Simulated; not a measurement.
# PbS with Sb replacing S: field gradients at two levels of theory

Cell: a supercell of PbS (rock salt type, Fm-3m) built from a COD entry, with the ions relaxed around the defect (PBE).

```cif
data_SbPb27S26
_symmetry_space_group_name_H-M 'Fm-3m'
_symmetry_Int_Tables_number 225
_cell_length_a 17.7945
_cell_length_b 17.7945
_cell_length_c 17.7945
_cell_angle_alpha 90.000
_cell_angle_beta 90.000
_cell_angle_gamma 90.000
loop_
_atom_site_label
_atom_site_type_symbol
_atom_site_symmetry_multiplicity
_atom_site_Wyckoff_symbol
_atom_site_fract_x
_atom_site_fract_y
_atom_site_fract_z
Pb1 Pb 32 f 0.3338 0.8338 0.8338
Pb2 Pb 24 e 0.5000 0.0000 0.8299
Pb6 Pb 48 h 0.8339 0.1661 0.0000
Pb27 Pb 4 a 0.0000 0.5000 0.5000
Sb Sb 4 b 0.5000 0.0000 0.0000
S29 S 48 i 0.6678 0.1678 0.0000
S32 S 32 f 0.8330 0.1670 0.1670
S42 S 24 e 0.0000 0.5000 0.3365
```

One atom of each set is listed; the run and its k-mesh use a cell of 54 atoms with edges of 12.58, 12.58, 12.58 Å.

First run. Level of theory: DFT, PBE, plane waves and PAW, scalar-relativistic, 420 eV cutoff, Γ-centred 2×2×2 k-points, Fermi–Dirac smearing 0.01 eV, cell charge -1.

```csv
site,V_zz (10²¹ V/m²),η
Pb1,0.22,0.00
Pb2,-31.2,0.00
Pb6,2.26,0.94
Sb,0.00,–
S29,-0.67,0.01
S42,-0.82,0.00
```

Second run. The same atoms and settings, except that the functional is r2SCAN and the cutoff is 500 eV.

(1) What does the second run give?

Answers

(1) 

```csv
site,V_zz,η,change of V_zz
Pb1,0.24,0.00,+0.02
Pb2,-32.9,0.00,-1.66
Pb6,2.35,0.81,+0.09
Sb,0.00,–,0.00
S29,-0.71,0.04,-0.04
S42,-0.91,0.00,-0.09
```

The largest change of V_zz is on Pb2, from -31.2 to -32.9. In per cent, |V_zz| changes by +4 to +5 on Pb, +5 to +10 on S (all sites that start above 0.5). Other sites with |V_zz| of 0.02 or less aren't listed.

The defect repeats with the cell of 54 atoms, so it feels its images: sites between two images don't show the values beside a lone defect, and zeros or small values of η there can come from the images' arrangement. The relaxation keeps the site symmetry m-3m of the start, so the impurity can't leave its site; a start off the site could end lower. A uniform background compensates the cell's charge. Spin–orbit coupling is left out, which by the program's warning shifts gradients at and beside heavy atoms such as Pb by some per cent, and by up to a factor of two.
For the first run: With a gap of 0.2 eV on this mesh, small gradients can still move by 0.1 × 10²¹ V/m² or more as the k-mesh gets denser.
For the second run: With a gap of 0.4 eV on this mesh, small gradients can still move by 0.1 × 10²¹ V/m² or more as the k-mesh gets denser.

Cost: of two timed runs behind this (inputs of 54 atoms), the shorter took 68 s of wall time and the longer 98 s, on 4 threads of Intel Xeon Platinum 8488C (Sapphire Rapids). Launch command: `dft run input.yaml --threads 4 --pin off --max-ram 8192MiB --backend cpu --events-out ev --progress --plain --runs-dir out`. The hosts were shared with other jobs. The program was a development build.
